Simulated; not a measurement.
All numbers below come from DFT r2SCAN, scalar-relativistic, plane waves, PAW.

Structure of NbIr:

```
Nb Ir
1.0
     2.86133    0.00000    0.00000
     0.00000    2.86133    0.00000
     0.00000    0.00000    3.86952
Nb Ir
1 1
Direct
  0.50000 0.50000 0.50000
  0.00000 0.00000 0.00000
```

Settings: cutoff 500 eV, Γ-centred mesh 14×14×12 on the computed 2-atom cell, Gaussian smearing of 0.10 eV; no spin polarisation.

Levels along Γ–X–M–Γ–Z–R–A–Z | X–R | M–A, in eV from the Fermi level, sorted by energy at each point. Points in fractions of the primitive reciprocal vectors: Γ (0.000 0.000 0.000), X (0.000 0.500 0.000), M (0.500 0.500 0.000), Z (0.000 0.000 0.500), R (0.000 0.500 0.500), A (0.500 0.500 0.500).
```csv
point,"k (1/Å, with 2π)",band 11,band 12,band 13,band 14,band 15,band 16,band 17
Γ,0.000,-5.68,-2.38,-2.38,-0.98,-0.39,1.62,3.90
-,0.157,-5.57,-2.46,-2.33,-0.90,-0.48,1.61,2.76
-,0.314,-5.25,-2.69,-2.19,-0.73,-0.71,1.48,1.63
-,0.471,-4.72,-2.98,-1.98,-1.06,-0.58,0.36,1.81
-,0.627,-4.10,-3.27,-1.71,-1.40,-0.70,-0.58,2.27
-,0.784,-3.57,-3.49,-1.69,-1.44,-1.29,-1.04,1.77
-,0.941,-3.62,-3.32,-1.88,-1.74,-1.40,-1.22,1.43
X,1.098,-3.64,-3.39,-1.94,-1.90,-1.55,-1.13,1.31
-,1.255,-3.76,-3.56,-2.54,-2.20,-0.85,-0.43,1.37
-,1.412,-4.08,-3.86,-3.38,-1.81,0.14,0.57,1.52
-,1.569,-4.49,-4.12,-3.21,-0.92,1.20,1.60,1.69
-,1.725,-4.90,-4.73,-2.07,0.23,1.83,2.31,2.59
-,1.882,-5.24,-5.18,-0.69,1.42,1.95,3.39,3.48
-,2.039,-5.47,-5.45,0.70,2.05,2.42,3.37,4.13
M,2.196,-5.55,-5.55,1.50,2.17,2.87,2.87,4.38
-,2.418,-5.42,-5.33,0.35,1.29,2.58,3.36,3.78
-,2.639,-5.07,-4.69,-1.26,-0.56,2.07,2.50,2.74
-,2.861,-4.51,-3.70,-2.73,-1.92,1.21,1.51,1.58
-,3.083,-3.96,-3.82,-2.58,-1.90,0.33,0.51,1.56
-,3.305,-4.90,-3.12,-2.07,-1.17,-0.31,0.63,1.65
-,3.527,-5.48,-2.58,-2.25,-0.81,-0.58,1.61,2.19
Γ,3.749,-5.68,-2.38,-2.38,-0.98,-0.39,1.62,3.90
-,3.865,-5.64,-2.34,-2.34,-1.06,-0.38,1.51,3.68
-,3.981,-5.55,-2.25,-2.25,-1.26,-0.35,1.16,3.15
-,4.097,-5.41,-2.09,-2.09,-1.57,-0.30,0.56,2.53
-,4.213,-5.22,-1.92,-1.90,-1.90,-0.25,-0.25,1.98
-,4.329,-5.01,-2.27,-1.69,-1.69,-1.10,-0.21,1.54
-,4.444,-4.84,-2.54,-1.80,-1.52,-1.52,-0.17,1.25
Z,4.561,-4.76,-2.64,-2.09,-1.45,-1.45,-0.16,1.14
-,4.717,-4.70,-2.68,-2.17,-1.50,-1.41,-0.42,1.36
-,4.874,-4.46,-2.60,-2.37,-1.64,-1.25,-0.97,1.90
-,5.031,-3.90,-2.55,-2.10,-1.83,-1.55,-0.96,2.52
-,5.188,-2.96,-2.63,-2.06,-2.06,-1.37,-0.47,2.73
-,5.345,-2.69,-2.46,-2.27,-1.69,-0.83,0.25,2.68
-,5.502,-2.71,-2.67,-2.41,-0.52,-0.39,0.90,2.25
R,5.659,-2.79,-2.66,-2.46,-0.42,0.44,1.16,1.74
-,5.815,-2.94,-2.59,-2.56,-0.26,0.25,0.60,1.73
-,5.972,-3.31,-2.81,-2.38,-0.40,-0.23,0.20,1.69
-,6.129,-3.77,-3.14,-2.04,-1.38,-0.81,0.95,1.63
-,6.286,-4.22,-3.46,-2.24,-1.64,-1.39,1.54,1.85
-,6.443,-3.69,-3.50,-2.92,-1.85,-1.31,1.46,2.52
-,6.600,-3.76,-3.40,-2.67,-2.15,-1.25,1.48,2.72
A,6.756,-3.66,-3.66,-2.25,-2.25,-1.37,1.51,2.73
-,6.978,-3.62,-3.34,-2.75,-2.37,-1.16,1.43,2.70
-,7.200,-3.52,-3.51,-2.76,-2.74,-1.28,1.31,2.43
-,7.422,-3.66,-3.34,-3.28,-2.14,-1.71,1.32,1.83
-,7.644,-3.85,-3.14,-3.09,-1.92,-1.77,0.67,1.46
-,7.865,-4.29,-2.94,-2.65,-1.96,-1.28,-0.42,1.65
-,8.087,-4.61,-2.74,-2.26,-1.70,-1.17,-0.60,1.50
Z,8.309,-4.76,-2.64,-2.09,-1.45,-1.45,-0.16,1.14
X,8.309,-3.64,-3.39,-1.94,-1.90,-1.55,-1.13,1.31
-,8.425,-3.60,-2.91,-2.00,-1.74,-1.50,-1.25,1.47
-,8.541,-3.49,-2.27,-2.14,-1.51,-1.35,-1.33,1.87
-,8.657,-3.31,-2.32,-1.81,-1.60,-1.13,-0.80,2.37
-,8.773,-3.09,-2.51,-2.08,-0.93,-0.87,-0.22,2.60
-,8.889,-2.88,-2.66,-2.29,-0.65,-0.27,0.34,2.34
-,9.005,-2.76,-2.72,-2.41,-0.48,0.23,0.85,1.99
R,9.121,-2.79,-2.66,-2.46,-0.42,0.44,1.16,1.74
M,9.121,-5.55,-5.55,1.50,2.17,2.87,2.87,4.38
-,9.237,-5.50,-5.50,1.50,2.06,2.32,2.32,4.35
-,9.353,-5.34,-5.34,1.39,1.39,1.51,1.74,4.15
-,9.469,-5.09,-5.09,0.45,0.45,1.20,1.51,3.84
-,9.585,-4.75,-4.75,-0.44,-0.44,0.49,1.51,3.47
-,9.701,-4.33,-4.33,-1.26,-1.26,-0.30,1.51,3.11
-,9.817,-3.90,-3.90,-1.93,-1.93,-1.03,1.51,2.84
A,9.933,-3.66,-3.66,-2.25,-2.25,-1.37,1.51,2.73
```

Spin-orbit coupling is left out, which matters for the bands of heavy elements.

Cost: 1 run of about 1.1 core-minutes, on Arm Neoverse V1 (shared hosts).